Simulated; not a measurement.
SnPt:

```xyz
4
Lattice="4.1014 0.0000 0.0000 -2.0507 3.5519 0.0000 0.0000 0.0000 5.4405" Properties=species:S:1:pos:R:3 pbc="T T T"
Pt    0.0000    0.0000    2.7203
Pt    0.0000    0.0000    0.0000
Sn    2.0507    1.1840    4.0804
Sn    0.0000    2.3679    1.3601
```

| Quantity | Value |
| --- | --- |
| Program | unnamed code |
| Task | single point |
| Functional | PBEsol |
| Potentials or basis | built-in PAW |
| Cutoff | 420 eV (not typed: the program's choice for these potentials) |
| k mesh | 8 × 8 × 5 |
| Occupations | fermi-dirac, width 0.05 eV |
| Spin | no spin polarisation |

On this cell: pressure 1.6 GPa; largest force under 0.003 eV/Å; band gap on the k mesh none (metal or under the smearing width).

The same run follows on a disturbed copy (atoms moved at random, drawn with an rms of 0.05 Å):

```
Pt Sn
1.0
     4.10140    0.00000    0.00000
    -2.05070    3.55192    0.00000
     0.00000    0.00000    5.44050
Pt Sn
2 2
Cartesian
  -0.0266 0.0179 2.7687
  0.0000 0.0012 -0.0064
  1.9898 1.1461 4.1438
  -0.0228 2.3977 1.3759
```

Problem. What changes?

Solution. The energy (extrapolated to zero smearing) moves by +13.7 meV/atom; pressure 2.0 GPa; largest force 0.943 eV/Å; band gap on the k mesh none (metal or under the smearing width).

Forces in eV/Å, atoms in the order of the input:
```
Pt  -0.176 -0.130 -0.690
Pt  -0.368 -0.122  0.859
Sn   0.508  0.467 -0.349
Sn   0.036 -0.216  0.179
```

Stress tensor (GPa, compression positive):
```
 3.57  0.90 -0.13
 0.90  0.90 -0.19
-0.13 -0.19  1.55
```

Caveats: the PAW data sets come from PBE, with cores solved anew for the run's functional, which leaves a small shift of forces and pressure.

Timing: of two timed runs behind this (PBEsol single point; inputs of 4 atoms), the shorter took 4.2 s of wall time and the longer 51 s, on one thread of Intel Xeon at 2.3 GHz. Launch command: `dft run input.yaml --threads 1 --pin off --max-ram 3584MiB --backend cpu --events-out ev --progress --plain --runs-dir out`. The hosts were shared, and the program was a development build.
